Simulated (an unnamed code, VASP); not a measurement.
One calculation of Fe, two programs

```xyz
1
Lattice="-1.3881 1.3881 1.3881 1.3881 -1.3881 1.3881 1.3881 1.3881 -1.3881" Properties=species:S:1:pos:R:3 pbc="T T T"
Fe    0.0000    0.0000    0.0000
```

Alike in both runs: task single point; functional PBE; k mesh 22 × 22 × 22; occupations gaussian, width 0.05 eV; no spin polarisation.

```csv
,VASP,unnamed code
version,VASP 6.6.1,unnamed code
potentials or method,"VASP PAW PBE potentials, release 64 (Fe)","scalar-relativistic, plane waves, PAW"
plane-wave cutoff (eV),520,420
valence electrons in the cell,8,16
```

```csv
,VASP,unnamed code,unnamed code less VASP
gap on the k mesh at the Fermi level (eV),none,none,-
pressure (GPa),-5.5,-5.1,+0.37
```

A gap of «none» marks a metal or a gap that the smearing closes. With one functional, cell and mesh, what is left measures potentials, basis and numerics. The two sets of potentials don't hold the same shells in valence.

Caveats: the run has no spin polarisation. Spin polarisation is off, so any magnetic state and its effect on volume and gap are missing.

Run times:

|  | VASP | unnamed code |
| --- | --- | --- |
| wall time | not given | 2.6 s |
| run on | 1 core | 1 thread |
| processor | AMD EPYC 7R13 (Zen 3) | Intel Xeon at 2.7 GHz |
| launch command | `mpirun -np 1 vasp_std > vasp.out` | `dft run input.yaml --threads 1 --pin off --max-ram 2560MiB --backend cpu --events-out ev --progress --plain --runs-dir out` |

Each run was timed once on a shared host, so it is rough. A run may also have computed things that aren't shown. The unnamed code was a development build. These times show the scale of the cost.
